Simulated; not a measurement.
Input and command of a calculation (plane waves; scalar-relativistic PAW potentials unless the input names others):

```yaml
crystal:
  lattice:
    - [2.2172937026, -1.4761907568, -0.0338246045]
    - [2.2172937026, 1.4761907568, -0.0338246045]
    - [-0.4923216352, 0.0, 4.4247029559]
  atoms:
    - { symbol: V, position: [0.7702673629, 0.7702673629, 0.7321485967] }
    - { symbol: V, position: [0.2297326371, 0.2297326371, 0.2678514033] }
    - { symbol: H, position: [0.5, 0.5, 0.0] }
basis:
  ecutwfc: 420
kpoints:
  mp_grid: { grid: [14, 14, 8] }
hamiltonian:
  xc: pbe
  dispersion: d3bj
scf:
  occupations: { method: gaussian, width: 0.1 }
  initial_density: { chi_scale: 0.1 }
output:
  forces: true
  eigenvalues: true
  stress: true
```

```bash
dft run input.yaml --threads 2 --pin off --max-ram 5120MiB --backend cpu --events-out ev --progress --plain --runs-dir out
```

Abridged log:
```
Pseudopotentials: kind: paw
Pseudopotential: V, paw, valence charge 13, recommended cutoff 420 eV (normal)
Pseudopotential: H, paw, valence charge 1, recommended cutoff 420 eV (normal)
Functional definition: PBE
Crystal: 3 atoms, lattice volume = 28.916 Å³
Basis set: ecut = 420 eV, 569 PW (Γ), exchange–correlation on 36×36×60 points (8 copies of the dense FFT grid, shifted against one another)
Bands: 18, of which v1, the nominal top of the filled ones, is band 14 counted from 1 (13 counted from 0)
Symmetry: 4 space group operations
Space group: C2/m (ITA 12), of the structure as read, at distance tolerance 3.1e-5 Å
k-points: 429 of 1568
Initial density: superposition of atomic densities (chi_scale 0.1, normalization cell, long waves kept (reshape's long-wave potential 0.02 eV rms))
Initial wavefunctions: pseudopotential atomic-orbital guess
Functional: x = pbe(κ = 0.804, μ = 0.21951497), c = pbe(β = 0.06672455)
SCF iter   1: F=—  HF=-5843.491336 eV  |F-HF|=—  |Δ(HF+E_count)|=         —  Δρ=1.05e-1  dr2=2.88e0  ethr=3.10e-3  ⟨swp⟩=3.6  Hψ=27271  notcnv=0
SCF iter   2: F=—  HF=-5842.729861 eV  |F-HF|=—  |Δ(HF+E_count)|=   7.61e-1  Δρ=3.90e-2  dr2=4.60e-1  ethr=3.10e-3  ⟨swp⟩=2.9  Hψ=18471  notcnv=0  defer=64
SCF iter   3: F=—  HF=-5842.626999 eV  |F-HF|=—  |Δ(HF+E_count)|=   1.03e-1  Δρ=1.06e-2  dr2=6.92e-2  ethr=1.70e-3  ⟨swp⟩=2.0  Hψ=11937  notcnv=0  defer=64
SCF iter   4: F=—  HF=-5842.615619 eV  |F-HF|=—  |Δ(HF+E_count)|=   1.14e-2  Δρ=5.45e-3  dr2=1.34e-2  ethr=2.56e-4  ⟨swp⟩=2.0  Hψ=14222  notcnv=0  defer=60
SCF iter   5: F=—  HF=-5842.615097 eV  |F-HF|=—  |Δ(HF+E_count)|=   5.22e-4  Δρ=2.77e-3  dr2=2.43e-3  ethr=4.98e-5  ⟨swp⟩=2.0  Hψ=11870  notcnv=0  defer=65
SCF iter   6: F=—  HF=-5842.615174 eV  |F-HF|=—  |Δ(HF+E_count)|=   7.69e-5  Δρ=5.83e-4  dr2=1.28e-4  ethr=9.02e-6  ⟨swp⟩=2.0  Hψ=9860  notcnv=0  defer=65
SCF iter   7: F=—  HF=-5842.615168 eV  |F-HF|=—  |Δ(HF+E_count)|=   5.30e-6  Δρ=6.31e-5  dr2=1.75e-6  ethr=4.73e-7  ⟨swp⟩=2.0  Hψ=10032  notcnv=0  defer=65
SCF iter   8: F=—  HF=-5842.615213 eV  |F-HF|=—  |Δ(HF+E_count)|=   4.42e-5  Δρ=7.50e-6  dr2=1.49e-8  ethr=3.70e-10  ⟨swp⟩=2.9  Hψ=26917  notcnv=0
SCF iter   9: F=-5842.615213 eV  HF=-5842.615213 eV  |F-HF|=1.36e-11  |Δ(HF+E_count)|=   3.21e-9  Δρ=9.54e-7  dr2=1.07e-10  ethr=5.51e-11  ⟨swp⟩=2.0  Hψ=21480  notcnv=0
SCF 1 converged in 9 iterations: F = -5842.615213 eV  dr2 = 1.07e-10
SCF converged after 9 iterations
Free energy (F): -5842.615213 eV
Harris-Foulkes:  -5842.615213 eV  (|F-HF|=1.36e-11)
Internal energy: -5842.604543 eV  (E = F + TS)
E sigma→0 (E₀):  -5842.609878 eV
Entropy (-TS):   -0.010670 eV (-3.557 meV/atom)
Fermi energy:    16.055121 eV
  E_disp       = -1.483362  (pairwise vdW)
--- Forces (eV/Å), atoms counted from 1 ---
  atom   1  V     -0.00282044     0.00000000    -0.00550910
  atom   2  V      0.00282044     0.00000000     0.00550910
  atom   3  H      0.00000000     0.00000000     0.00000000
--- Stress (GPa, compression-positive) ---
       -8.546933       0.000000       0.010226
        0.000000      -8.561512       0.000000
        0.010226       0.000000      -8.567580
  P = ⅓ Tr σ = -8.5587 GPa (-85.587 kbar)
```

Apart from outputs, empty bands and the relaxation, which only the reference makes, the input differs from a reference run on usual settings in hamiltonian.dispersion: not typed → "d3bj"; scf.initial_density.chi_scale: not typed → 0.1. The reference, at the same geometry, ended its own course with pressure 0.01 GPa, largest force 0.003 eV/Å, no gap on the mesh. This run converged in 9 SCF iterations with an energy at zero smearing 494 meV/atom below the reference's (the Hamiltonian itself differs), pressure -8.56 GPa, largest force 0.006 eV/Å, no gap on the mesh.

The run took 7.3 s on 2 threads of Arm Neoverse V1, on a shared host, peak memory 0.44 GiB.